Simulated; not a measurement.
Notes on LiInO$_{2}$

```
In Li O
1.0
     0.00000    4.40436    0.00000
     4.40436    0.00000    0.00000
     2.20218    2.20218   -4.70214
In Li O
2 2 4
Direct
  0.00000 0.00000 0.00000
  0.75000 0.25000 0.50000
  0.50000 0.50000 0.00000
  0.25000 0.75000 0.50000
  0.25000 0.25000 0.50000
  0.00000 0.50000 0.00000
  0.50000 0.00000 0.00000
  0.75000 0.75000 0.50000
```

Single point with PBE, no spin polarisation. Cutoff 420 eV, PAW datasets, 7×7×7 Γ-centred k mesh, fermi-dirac filling (width 0.1 eV).

Task: Is it stable against the elements?

Result: -1.66 eV an atom against the elements' usual phases (free molecules for gases, crystals otherwise, with no correction for O₂ or N₂), so it is bound against them; other compounds may still compete. Relaxing would lower it.

Task: What does the stress say?

Result: The pressure is -5.5 GPa (compression positive), so with the atoms held at these fractions the cell would first shrink; the forces are large, so a full relaxation may end otherwise. The principal stresses -9.1, -3.8, -3.8 GPa differ, so its shape would change too.

Task: What is the band gap?

Result: The gap is 1.37 eV, indirect (the least direct gap found is 1.72 eV).

Task: Which orbitals make up the band edges?

Result: Within 0.7 eV of the edges, the states project mainly on O p (97 %) below the gap and on O p (34 %), In s (28 %) and O s (21 %) above it.

Task: Describe some of the short contacts.

Result: In–O at 2.20 Å: least valence density 0.47 e/Å³ and ELF 0.15 there. Li–O at 2.20 Å: least valence density 0.11 e/Å³ and ELF 0.03 there, a closed-shell (ionic or weak) contact. Both are smooth PAW fields, read partly inside the augmentation spheres.

Origin: a database entry at a rescaled volume.

Cost: the run behind this (8 atoms in its input) needed 73 s (wall time) on one thread (processor not recorded). The program was a development build.
